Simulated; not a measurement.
# Cu2O with Ni replacing Cu, one structure, two calculations

Cell: a supercell of Cu2O (cuprite type, Pn-3m) built from an entry of the Crystallography Open Database (COD), with the ions relaxed around the defect (PBE).

Space group R-3m:H (No. 166); a = 12.0491, c = 14.7571 Å, γ = 120.00°.

| site | Wyckoff | site symmetry | x | y | z |
| --- | --- | --- | --- | --- | --- |
| Ni | 3a | -3m | 0.0000 | 0.0000 | 0.0000 |
| Cu2 | 9d | .2/m | 0.8333 | 0.6667 | 0.1667 |
| Cu4 | 9e | .2/m | 0.6667 | 0.8333 | 0.3333 |
| Cu8 | 3b | -3m | 0.0000 | 0.0000 | 0.5000 |
| Cu9 | 18h | .m | 0.8338 | 0.9169 | 0.1659 |
| Cu10 | 18f | .2 | 0.6667 | 0.5772 | 0.3333 |
| Cu13 | 18h | .m | 0.1669 | 0.0834 | 0.3331 |
| Cu14 | 18g | .2 | 0.0000 | 0.7503 | 0.5000 |
| O33 | 6c | 3m | 0.0000 | 0.0000 | 0.8761 |
| O34 | 18h | .m | 0.8336 | 0.6672 | 0.0418 |
| O36 | 18h | .m | 0.6671 | 0.8335 | 0.2082 |
| O40 | 6c | 3m | 0.0000 | 0.0000 | 0.3747 |

One atom of each set is listed; the run and its k-mesh use a cell of 48 atoms with edges of 8.52, 8.52, 8.52 Å.

First run. Method: Kohn–Sham DFT, PBE, plane waves and PAW, scalar-relativistic, collinear spin, 420 eV cutoff, Γ-centred 2×2×2 k-points, Fermi–Dirac smearing 0.01 eV, cell charge +1. Start moments as typed (μB): 2 on each Ni, none on the rest.

| site | V_zz (10²¹ V/m²) | η | m (μB) |
| --- | --- | --- | --- |
| Ni | 6.73 | 0.00 | 0.58 |
| Cu2 | -5.19 | 0.14 | 0.01 |
| Cu4 | -5.10 | 0.05 | 0.00 |
| Cu8 | -5.11 | 0.00 | -0.01 |
| Cu9 | -4.62 | 0.01 | 0.02 |
| Cu10 | -4.66 | 0.12 | 0.05 |
| Cu13 | -4.93 | 0.08 | 0.01 |
| Cu14 | -5.00 | 0.04 | 0.00 |
| O33 | -0.60 | 0.00 | 0.03 |
| O34 | 1.10 | 0.35 | 0.01 |
| O36 | -0.078 | 0.47 | 0.00 |

Second run. The same atoms and settings, except that the functional is r2SCAN and the cutoff is 500 eV.

(1) What does the second run give?

Answers

(1) 

```csv
site,V_zz,η,change of V_zz,m (μB)
Ni,4.75,0.00,-1.98,0.69
Cu2,-7.79,0.07,-2.60,0.00
Cu4,-7.62,0.04,-2.52,-0.01
Cu8,-7.54,0.00,-2.43,-0.01
Cu9,-7.23,0.00,-2.61,0.01
Cu10,-6.92,0.16,-2.26,0.06
Cu13,-7.41,0.03,-2.48,0.01
Cu14,-7.46,0.04,-2.46,0.00
O33,-0.82,0.00,-0.22,0.01
O34,1.11,0.27,+0.01,0.01
O36,-0.069,0.32,+0.01,0.00
```

The largest change of V_zz is on Cu9, from -4.62 to -7.23. In per cent, |V_zz| changes by -29 on Ni, +48 to +57 on Cu (all sites that start above 2). Sites with |V_zz| of 0.02 or less aren't listed. The absolute magnetisation of the cell goes from 1.5 to 1.7 μB.

The defect repeats with the cell of 48 atoms, so it feels its images: sites between two images don't show the values beside a lone defect, and zeros or small values of η there can come from the images' arrangement. Cu carries a gradient in the pure host already, so the values there aren't the defect's effect alone. The relaxation keeps the site symmetry -3m of the start, so the impurity can't leave its site, and an angle of 180° at it is imposed, not found; a distortion that would localise the partly filled state isn't explored. The partly filled level is held symmetric here, which is probably an artefact: real centres of this kind distort or bind the carrier to one neighbour. A uniform background compensates the cell's charge. The defect cell has no gap above 0.1 eV on its mesh, so the values can hang on the smearing and the k-mesh. Semilocal functionals underestimate gradients at Cu(I) with two or three neighbours, in Cu₂O by a fifth to nearly a half. With these PAW files V_zz is typically within 2 to 3 % of all-electron values, but misses above 10 % occur on Ni. The run lost most of its start moments on Ni; a state with other moments may lie lower.
For the second run: The program's search for a state of lower symmetry left a warning, so such a state may lie lower. The program didn't check the stability of this electronic state in full, so a lower one may lie near.

Timing: of two timed runs behind this (inputs of 48 atoms), the shorter took 5.4 min of wall time and the longer 6.1 min, on 4 threads of AMD EPYC 7B13 (Zen 3) or Arm Neoverse V2. Launch command: `dft run input.yaml --threads 4 --pin off --max-ram 10240MiB --backend cpu --events-out ev --progress --plain --runs-dir out`. The machines were shared with other jobs. The program was a development build.
